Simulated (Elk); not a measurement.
Files that Elk wrote for FeCl$_{2}$, in atomic units. Level of theory: DFT, PBE, all-electron APW+lo, Dirac cores, scalar-relativistic bands (Elk 11.2.3 with local patches).

```xyz
3
Lattice="3.5850 0.0000 0.0000 -1.7925 3.1047 0.0000 0.0000 0.0000 5.7350" Properties=species:S:1:pos:R:3 pbc="T T T"
Fe    0.0000    0.0000    0.0000
Cl    0.0000    2.0698    1.3707
Cl    1.7925    1.0349    4.3643
```

The cell comes from COD entry 9015767, which wasn't checked; take it as a given geometry.

Settings: a Γ-centred 9×9×5 k mesh, Fermi–Dirac smearing of 0.0272 eV, R·Kmax = 8 on the mean sphere radius, lmax = 10, spin-polarised from start moments Fe1 up, ending with a cell moment of 4.00 μB; Elk's stock basis has no local orbital for empty d or f shells, so empty levels can lie too high; no run of a second program bears this one out, and levels, gaps and moments can depend on Elk's basis and start.

Semilocal functionals without U often leave such compounds metallic or with too small a gap, and the real magnetic order may differ.

LSJ.OUT

```
Expectation values are computed only over the muffin-tin
Species : 1 (Fe)
 atom : 1
  L :   0.4725703142E-16  0.6469036213E-18 -0.6659381502E-15
  S :    0.000000000       0.000000000       1.757872443    
  J :   0.4725703142E-16  0.6469036213E-18   1.757872443    
Species : 2 (Cl)
 atom : 1
  L :   0.5323034905E-17  0.3356533616E-20 -0.1108867243E-15
  S :    0.000000000       0.000000000      0.7494602336E-01
  J :   0.5323034905E-17  0.3356533616E-20  0.7494602336E-01
 atom : 2
  L :   0.5323034905E-17  0.3356533616E-20 -0.1108843949E-15
  S :    0.000000000       0.000000000      0.7494602336E-01
  J :   0.5323034905E-17  0.3356533616E-20  0.7494602336E-01
```

LINENGY.OUT

```
Species : 1 (Fe), atom : 1
 APW functions :
  l = 0, energy derivative = 0 :   0.1500000000    
  l = 1, energy derivative = 0 :   0.1500000000    
  l = 2, energy derivative = 0 :   0.1500000000    
  l = 3, energy derivative = 0 :   0.1500000000    
  l = 4, energy derivative = 0 :   0.1500000000    
  l = 5, energy derivative = 0 :   0.1500000000    
  l = 6, energy derivative = 0 :   0.1500000000    
  l = 7, energy derivative = 0 :   0.1500000000    
  l = 8, energy derivative = 0 :   0.1500000000    
  l = 9, energy derivative = 0 :   0.1500000000    
  l = 10, energy derivative = 0 :   0.1500000000    
 local-orbital functions :
  l.o. = 1, l = 0, energy derivative = 0 :   0.1500000000    
  l.o. = 1, l = 0, energy derivative = 1 :   0.1500000000    
  l.o. = 2, l = 1, energy derivative = 0 :   0.1500000000    
  l.o. = 2, l = 1, energy derivative = 1 :   0.1500000000    
  l.o. = 3, l = 2, energy derivative = 0 :   0.1500000000    
  l.o. = 3, l = 2, energy derivative = 1 :   0.1500000000    
  l.o. = 4, l = 0, energy derivative = 0 :   0.1500000000    
  l.o. = 4, l = 0, energy derivative = 0 :   -3.086443451    
  l.o. = 5, l = 1, energy derivative = 0 :   0.1500000000    
  l.o. = 5, l = 1, energy derivative = 0 :   -1.839785003    
  l.o. = 6, l = 2, energy derivative = 0 :   0.1500000000    
  l.o. = 6, l = 2, energy derivative = 0 :   0.1095107768    
  l.o. = 7, l = 2, energy derivative = 0 :   0.1500000000    
  l.o. = 7, l = 2, energy derivative = 1 :   0.1500000000    
  l.o. = 7, l = 2, energy derivative = 2 :   0.1500000000    
Species : 2 (Cl), atom : 1
 APW functions :
  l = 0, energy derivative = 0 :   0.1500000000    
  l = 1, energy derivative = 0 :   0.1500000000    
  l = 2, energy derivative = 0 :   0.1500000000    
  l = 3, energy derivative = 0 :   0.1500000000    
  l = 4, energy derivative = 0 :   0.1500000000    
  l = 5, energy derivative = 0 :   0.1500000000    
  l = 6, energy derivative = 0 :   0.1500000000    
  l = 7, energy derivative = 0 :   0.1500000000    
  l = 8, energy derivative = 0 :   0.1500000000    
  l = 9, energy derivative = 0 :   0.1500000000    
  l = 10, energy derivative = 0 :   0.1500000000    
 local-orbital functions :
  l.o. = 1, l = 0, energy derivative = 0 :   0.1500000000    
  l.o. = 1, l = 0, energy derivative = 1 :   0.1500000000    
  l.o. = 2, l = 1, energy derivative = 0 :   0.1500000000    
  l.o. = 2, l = 1, energy derivative = 1 :   0.1500000000    
  l.o. = 3, l = 0, energy derivative = 0 :   0.1500000000    
  l.o. = 3, l = 0, energy derivative = 0 :  -0.2603591000    
Species : 2 (Cl), atom : 2
 APW functions :
  l = 0, energy derivative = 0 :   0.1500000000    
  l = 1, energy derivative = 0 :   0.1500000000    
  l = 2, energy derivative = 0 :   0.1500000000    
  l = 3, energy derivative = 0 :   0.1500000000    
  l = 4, energy derivative = 0 :   0.1500000000    
  l = 5, energy derivative = 0 :   0.1500000000    
  l = 6, energy derivative = 0 :   0.1500000000    
  l = 7, energy derivative = 0 :   0.1500000000    
  l = 8, energy derivative = 0 :   0.1500000000    
  l = 9, energy derivative = 0 :   0.1500000000    
  l = 10, energy derivative = 0 :   0.1500000000    
 local-orbital functions :
  l.o. = 1, l = 0, energy derivative = 0 :   0.1500000000    
  l.o. = 1, l = 0, energy derivative = 1 :   0.1500000000    
  l.o. = 2, l = 1, energy derivative = 0 :   0.1500000000    
  l.o. = 2, l = 1, energy derivative = 1 :   0.1500000000    
  l.o. = 3, l = 0, energy derivative = 0 :   0.1500000000    
  l.o. = 3, l = 0, energy derivative = 0 :  -0.2603591000
```

EFG.OUT

```
(electric field gradient tensor is in Cartesian coordinates)
Species :    1 (Fe), atom :    1
 EFG tensor :
  0.7313785369E-01  0.3234891001E-10 -0.2471658302E-10
  0.3234891001E-10  0.7313785373E-01  0.1435758919E-10
 -0.2471658302E-10  0.1435758919E-10 -0.1462757074    
 trace :   0.8326672685E-16
 eigenvalues :
 -0.1462757074      0.7313785367E-01  0.7313785374E-01
Species :    2 (Cl), atom :    1
 EFG tensor :
 -0.1178866198      0.5192224157E-11 -0.8246816393E-11
  0.5192224157E-11 -0.1178866198      0.5209981223E-11
 -0.8246816393E-11  0.5209981223E-11  0.2357732395    
 trace :   0.9992007222E-15
 eigenvalues :
 -0.1178866198     -0.1178866198      0.2357732395    
Species :    2 (Cl), atom :    2
 EFG tensor :
 -0.1178866198      0.5192147330E-11 -0.8246760999E-11
  0.5192147330E-11 -0.1178866198      0.5210020356E-11
 -0.8246760999E-11  0.5210020356E-11  0.2357732395    
 trace :  -0.1443289932E-14
 eigenvalues :
 -0.1178866198     -0.1178866198      0.2357732395
```

Convert the first atom's largest eigenvalue in EFG.OUT to Vzz in SI units.

Elk prints second derivatives of an electron's potential energy, so Vzz = −(-0.1463) × 9.7174×10²¹ V/m² = 1.42×10²¹ V/m².

Cost: the Elk run behind this (3 atoms in its input) took 6.6 min of wall time on one thread (processor not recorded).
